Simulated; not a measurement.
Electric field gradients in MgTi2O5

The cell is a computed structure from the Materials Project (it need not be an observed phase).

Space group Cmc2_1 (No. 36); a = 3.7758, b = 9.9678, c = 9.9486 Å.

```
site  Wyckoff  site symmetry       x       y       z
  Mg       4a            m..  0.5000  0.6422  0.0636
 Ti3       4a            m..  0.5000  0.3649  0.9416
 Ti5       4a            m..  0.5000  0.6858  0.7454
  O7       4a            m..  0.5000  0.2458  0.7613
  O9       4a            m..  0.5000  0.7945  0.5777
 O10       4a            m..  0.5000  0.1826  0.4184
 O13       4a            m..  0.5000  0.5497  0.6155
 O14       4a            m..  0.5000  0.4586  0.3765
```

One atom of each set is listed; the run and its k-mesh use a cell of 16 atoms with edges of 5.33, 5.33, 9.95 Å.

All values are calculated (DFT, r2SCAN, plane waves and PAW, scalar-relativistic, 500 eV cutoff, Γ-centred 6×6×3 k-points, Fermi–Dirac smearing 0.02 eV), not measured.

V_zz is the principal component of the electric field gradient with the largest magnitude, η = (V_xx − V_yy)/V_zz and C_Q = eQV_zz/h.

²⁵Mg: I = 5/2, Q = 199.4 mb; ⁴⁹Ti: I = 7/2, Q = 247.0 mb; ¹⁷O: I = 5/2, Q = -25.58 mb. Quadrupole moments are those of Pyykkö's year-2017 table.

Q: What field gradients does the calculation give at each kind of site?

A: 

```csv
site,atoms,first shell,"V_xx, V_yy, V_zz (10²¹ V/m²)",η,C_Q (MHz)
Mg,2,6 O at 1.98–2.27 Å,"-0.019, -1.60, 1.62",0.98,7.79
Ti3,2,6 O at 1.87–2.15 Å,"-0.26, -2.09, 2.35",0.78,14.0
Ti5,2,6 O at 1.87–2.16 Å,"0.69, 2.09, -2.78",0.50,-16.6
O7,2,"3 Ti at 1.99–2.15 Å, 1 Mg at 2.26 Å","-0.68, -1.95, 2.63",0.48,-1.63
O9,2,"2 Ti at 1.99–2.09 Å, 2 Mg at 2.00 Å","0.60, 1.60, -2.20",0.45,1.36
O10,2,"3 Ti at 1.96–2.16 Å, 1 Mg at 2.27 Å","-0.58, -2.01, 2.59",0.56,-1.60
O13,2,"2 Ti at 1.87–1.93 Å, 1 Mg at 1.98 Å","0.77, 1.21, -1.98",0.23,1.23
O14,2,"2 Ti at 1.87–1.94 Å, 1 Mg at 2.11 Å","0.095, 2.02, -2.11",0.91,1.31
```

At this cell the r2SCAN pressure is -6 GPa, so with r2SCAN the cell would shrink if it were relaxed. The entry's cell may itself be off. Where η is near 1 the sign of V_zz means little.

Run time: the run behind this (16 atoms in its input) needed 2.1 min on one thread of Arm Neoverse V1. Launch command: `dft run input.yaml --threads 1 --pin off --max-ram 2560MiB --backend cpu --events-out ev --progress --plain --runs-dir out`. The host was shared with other jobs. The program was a development build.
